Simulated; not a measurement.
**Relaxation of Ta₂H**

Method: DFT PBE, scalar-relativistic, plane waves, PAW. (420 eV cutoff, 10×8×8 k-mesh, Gaussian smearing of 0.10 eV, no spin polarisation)

What was changed: biaxial strain in the a-b plane, c and atoms relaxed: -2.0 %.

Spin–orbit coupling is left out, which can shift energies with elements as heavy as these.

Input:

```yaml
crystal:
  lattice:
    - [3.3550444278, 0.0, 0.0]
    - [0.0, 4.6756140476, 0.0]
    - [0.0, 0.0, 4.8558170216]
  atoms:
    - { symbol: Ta, position: [0.25, 0.25, 0.2643246929] }
    - { symbol: Ta, position: [0.25, 0.75, 0.7356753071] }
    - { symbol: Ta, position: [0.75, 0.75, 0.2643246929] }
    - { symbol: Ta, position: [0.75, 0.25, 0.7356753071] }
    - { symbol: H, position: [0.0, 0.0, 0.0] }
    - { symbol: H, position: [0.5, 0.5, 0.0] }
basis:
  ecutwfc: 420
kpoints:
  mp_grid: { grid: [10, 8, 8] }
hamiltonian:
  xc: pbe
scf:
  occupations: { method: gaussian, width: 0.1 }
output:
  forces: true
  stress: true
  eigenvalues: true
relax:
  adjacent_minimum: "off"
  f_tol: 0.008
  max_steps: 40
  cell: { stress_tol: 0.05, fix: [a, b, gamma] }
```

F is the free energy. Steps run on the plane waves of an earlier cell, but the last one, and at times one on the way, on a freshly chosen basis, so a repeated geometry can differ a little in energy. The held parts of the cell keep their stress, so P needn't end at zero.

At step 2 the energy rises: a step can overshoot before the optimiser corrects it.

Steps:

```tsv
step	F − F(1) (eV)	largest force component (eV/Å)	V (Å³/atom)	P (GPa)
1	0.0000	0.047	12.695	6.02
2	0.0171	0.197	12.968	1.25
3	-0.0038	0.007	12.791	4.28
4	-0.0039	0.000	12.785	4.38
5	-0.0043	0.000	12.785	4.38
```

Relaxed structure:

```cif
data_structure
_symmetry_space_group_name_H-M 'P 1'
_symmetry_Int_Tables_number 1
_cell_length_a 3.3550
_cell_length_b 4.6756
_cell_length_c 4.8902
_cell_angle_alpha 90.000
_cell_angle_beta 90.000
_cell_angle_gamma 90.000
_cell_volume 76.71
loop_
_atom_site_label
_atom_site_type_symbol
_atom_site_fract_x
_atom_site_fract_y
_atom_site_fract_z
_atom_site_occupancy
Ta1 Ta 0.25000 0.25000 0.26395 1
Ta2 Ta 0.25000 0.75000 0.73605 1
Ta3 Ta 0.75000 0.75000 0.26395 1
Ta4 Ta 0.75000 0.25000 0.73605 1
H1 H 0.00000 0.00000 0.00000 1
H2 H 0.50000 0.50000 0.00000 1
```

It takes space group C222 (No. 21, orthorhombic). Conventional cell: a = 3.355 Å, b = 4.676 Å, c = 4.890 Å, α = 90.00°, β = 90.00°, γ = 90.00°. Around Ta (site symmetry 2) lie 2 H at 1.93 Å. H (site symmetry 222) is surrounded by 4 Ta at 1.93 Å.

The run converged. The run took about 2.3 core-minutes.